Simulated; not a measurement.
## Pt vacancy in LaSiPt

All numbers are calculated (r2SCAN, no spin polarisation, no spin-orbit coupling; PAW set soft_2, 500 eV, k-mesh 3×3×3), not measured.

The relaxed host crystal (no gap at this level of theory):

```xyz
6
Lattice="-2.1376 2.1376 7.2994 2.1376 -2.1376 7.2994 2.1376 2.1376 -7.2994" Properties=species:S:1:pos:R:3 pbc="T T T"
La    0.0000    0.0000    1.1608
La    0.0000    2.1376    4.8105
Pt    0.0000    0.0000    9.7481
Pt    2.1376    0.0000    6.0984
Si    0.0000    0.0000    7.2958
Si    2.1376    0.0000    3.6461
```

Supercell of 30 atoms, rows of the matrix [[2,-1,1],[-1,-2,-3],[0,2,1]] times the cell vectors; Pt vacancy at (0.668, 0.668, 0.000) in fractions of the cell above. Atoms are relaxed at the host's cell.

Distances from the empty Pt site (Å), by shell of the perfect crystal:

| shell | perfect crystal | relaxed, charge 0 |
| --- | --- | --- |
| 3 Si | 2.45 | 2.58 (2.55 to 2.61) |
| 2 La | 3.19 | 3.11 |
| 4 La | 3.29 | 3.26 (3.24 to 3.27) |

| charge | gap of the cell on the mesh (eV) |
| --- | --- |
| 0 | 0.00 |

Formation energy of the neutral defect: 2.93 eV, taking atoms from and to the elements' standard states (no corrections for gases), so it belongs to those chemical potentials alone.

Relaxed cell at charge 0:

```
LaSiPt V_Pt charge 0
1.0
    -4.2752    8.5505    0.0000
    -8.5505   -4.2752    0.0000
     6.4129   -2.1376    7.2994
La Pt Si
10 9 10
Direct
  0.0812 0.0812 0.1624
  0.8778 0.6757 0.1610
  0.6825 0.2829 0.1606
  0.4782 0.8777 0.1606
  0.2832 0.4853 0.1610
  0.9231 0.0211 0.6539
  0.7308 0.6329 0.6539
  0.5330 0.2311 0.6612
  0.3328 0.8328 0.6655
  0.1282 0.4301 0.6612
  0.4722 0.2719 0.3348
  0.2619 0.8660 0.3339
  0.0720 0.4679 0.3339
  0.8625 0.0628 0.3348
  0.7193 0.0225 0.8412
  0.5184 0.6192 0.8317
  0.3133 0.2125 0.8317
  0.1219 0.8187 0.8412
  0.9175 0.4175 0.8350
  0.4892 0.4892 0.9783
  0.2946 0.1030 0.0004
  0.0912 0.7020 0.9997
  0.9085 0.2977 0.9997
  0.7058 0.8974 0.0004
  0.5440 0.8588 0.5056
  0.3513 0.4483 0.4974
  0.1461 0.0491 0.4974
  0.9616 0.6468 0.5056
  0.7501 0.2501 0.5002
```

Caveats: small supercell, so energies and levels can be off by tenths of an eV; the atoms kept the symmetry of the start, so a distorted state could lie lower.

Wall-clock times, where recorded: r2SCAN single point (30 atoms), 27 s; r2SCAN cell relaxation (6 atoms), 55 s; r2SCAN relaxation (29 atoms), 4.9 min. They ran on 8 threads of Arm Neoverse V2. Launch command: `dft run input.yaml --threads 8 --pin off --max-ram 14336MiB --backend cpu --events-out ev --progress --plain --runs-dir out`. Each time covers all that its run computed. The machines were shared, so the times are rough. The program was a development build.
